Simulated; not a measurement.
# CuCl2 under changes of volume

One of the cells (29.413 Å³/atom); the others are scaled copies at fixed shape and fractional positions:

```
Cu Cl
1.0
     4.52065    0.00000    0.00000
     0.00000    4.52065    0.00000
     0.00000    0.00000    4.31771
Cu Cl
1 2
Direct
  0.00000 0.00000 0.00000
  0.00000 0.50000 0.00000
  0.50000 0.00000 0.00000
```

Measurements of this composition are mostly on another form, of space group No. 12.

```yaml
Program: an electronic-structure code
Functional: PBEsol
Potentials_or_basis: all-electron LAPW, scalar-relativistic
Cutoff: 308 eV (chosen from the basis error)
Basis_error_allowed: 0.001 eV/atom
k_mesh: 6 × 6 × 6
Occupations: fermi-dirac, width 0.05 eV
Spin: no spin polarisation
```

```csv
volume (Å³/atom),energy over the lowest point (meV/atom),pressure (GPa)
27.648,0.72,0.7
28.236,0.00,-0.2
28.824,2.24,-1.0
29.413,?,?
30.001,14.28,-2.2
30.589,23.51,-2.7
31.177,34.54,-3.2
```

Task: What does the run at 29.413 Å³/atom give?

Result: Energy over the lowest point 7.11 meV/atom; pressure -1.6 GPa.

Worked out: A Birch-Murnaghan fit of order 3 (a polynomial in V^(-2/3)) to the other rows has its minimum at 28.08 Å³/atom with B0 = V·E''(V) = 40 GPa and B' = 4.9 at fixed shape and positions, which overstates the stiffness. It gives 7.11 meV/atom at 29.413 Å³/atom, against the run's 7.11, and -dE/dV = -1.7 GPa, against -1.6.

Energies are extrapolated to zero smearing.

Caveats: this functional lacks dispersion, which binds the layers, so the pressure and a relaxed spacing across them are unreliable; an odd number of electrons without spin polarisation forces a metal; a magnetic or distorted state may lie lower; the run has no spin polarisation.

Cost: 7 timed runs behind this (PBEsol single point; inputs of 3 atoms) needed 15 to 17 s of wall time each (median 16 s), on 2 threads of Arm Neoverse V2. Launch command: `dft run input.yaml --threads 2 --pin off --max-ram 8192MiB --backend cpu --events-out ev --progress --plain --runs-dir out`. The hosts were shared, and the program was a development build.
